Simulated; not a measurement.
Write a Python script for the program, Python API that makes a reaction energy of K2SnF6 from KF and SnF4. Settings (first run): PBEsol, PAW, cutoff 517 eV, 3×3×4 k-points, fixed occupations.

The script reads `k2snf6_k2snf6_p_3m1.extxyz`:
```text
9
Lattice="5.85644339 0.0 0.0 -2.92822169 5.07182875 0.0 0.0 0.0 4.58208163" Properties=species:S:1:pos:R:3 pbc="T T T"
K     2.92822172    1.69060957    1.37564639
K    -0.00000003    3.38121918    3.20643525
Sn    0.00000000    0.00000000    0.00000000
F     1.48797623    4.24030268    1.07581975
F     1.44024546    0.83152607    3.50626188
F    -1.48797629    4.24030268    1.07581975
F     4.41619799    0.83152607    3.50626188
F    -0.00000003    1.66305219    1.07581975
F     2.92822172    3.40877656    3.50626188
```

Contents of `k2snf6_kf_fm_3m.vasp`:
```text
KF
1.0
   0.00000000    2.67185000    2.67185000
   2.67185000    0.00000000    2.67185000
   2.67185000    2.67185000    0.00000000
K F
1 1
Direct
   0.00000000    0.00000000    0.00000000
   0.50000000    0.50000000    0.50000000
```

Input file `k2snf6_snf4_i4_mmm.xyz`:
```text
5
Lattice="-2.025 2.025 3.965 2.025 -2.025 3.965 2.025 2.025 -3.965" Properties=species:S:1:pos:R:3 pbc="T T T"
Sn    0.00000000    0.00000000    0.00000000
F     0.00000000   -0.00000000    1.87941000
F    -0.00000000    0.00000000    6.05059000
F     0.00000000    2.02500000    0.00000000
F     2.02500000    0.00000000    0.00000000
```

The script, `run_reaction.py`:
```python
# -*- coding: utf-8 -*-
from collections import Counter
import warnings

import dft
from ase.io import read
import numpy as np
from pymatgen.analysis.reaction_calculator import ComputedReaction
from pymatgen.entries.computed_entries import ComputedEntry

XC = 'pbesol'
KSPACING = 0.44
SMEARING = 'fixed'


def compute(name, crystal):
    calc = (
        crystal.calculation()
        .functional(XC)
        .basis(38 * dft.Ry)
        .kpoints(spacing=KSPACING)
        .occupations(SMEARING)
        .stress()
    )
    return calc.run(threads=1)


def counts(outcome):
    return Counter(site.symbol for site in outcome.lattice.sites)


def volume_per_atom(outcome):
    return abs(np.linalg.det(outcome.lattice.cell_ang)) / len(outcome.lattice.sites)

warnings.simplefilter('ignore', dft.DeckWarning)

phases = {}
k2snf6_p_3m1 = dft.Crystal.from_extxyz('k2snf6_k2snf6_p_3m1.extxyz')
phases['K2SnF6 P-3m1'] = k2snf6_p_3m1
atoms = read('k2snf6_kf_fm_3m.vasp', format='vasp')
kf_fm_3m = dft.Crystal.from_ase(atoms)
phases['KF Fm-3m'] = kf_fm_3m
snf4_i4_mmm = dft.Crystal.from_extxyz('k2snf6_snf4_i4_mmm.xyz')
phases['SnF4 I4/mmm'] = snf4_i4_mmm

done = {name: compute(name, crystal) for name, crystal in phases.items()}

entry = {name: ComputedEntry(dict(counts(o)), o.report['free_energy_ev']) for name, o in done.items()}
reaction = ComputedReaction([entry['KF Fm-3m'], entry['SnF4 I4/mmm']], [entry['K2SnF6 P-3m1']])
reaction.normalize_to(entry['K2SnF6 P-3m1'].composition.reduced_composition)
print(reaction)
print('energy per formula unit of the product:', round(reaction.calculated_reaction_energy, 4), 'eV')
for name, o in done.items():
    print(f'  {name:18s} {volume_per_atom(o):7.3f} A^3/atom')
```

Output of `python run_reaction.py`:
```text
2 KF + SnF4 -> K2SnF6
energy per formula unit of the product: -1.9907 eV
  K2SnF6 P-3m1        15.122 A^3/atom
  KF Fm-3m            19.074 A^3/atom
  SnF4 I4/mmm         13.007 A^3/atom
```

The cells come from databases of deposited and of computed structures, and not all need be stable phases. The reactants and the product are the structures named, not necessarily the lowest of each compound, so sign and change of volume hang on that choice. A semilocal functional's error on such energies is often 0.05 to 0.1 eV an atom, and 0.1 to 0.3 eV against gases such as O2 or F2. It ran for 8.9 s on 1 thread of Arm Neoverse V1 (shared host), peak memory 0.6 GiB.

(A comment or docstring line of the script was reworded after the run, the code is as it ran; lines on the test bed's own set-up are left out of the output.)
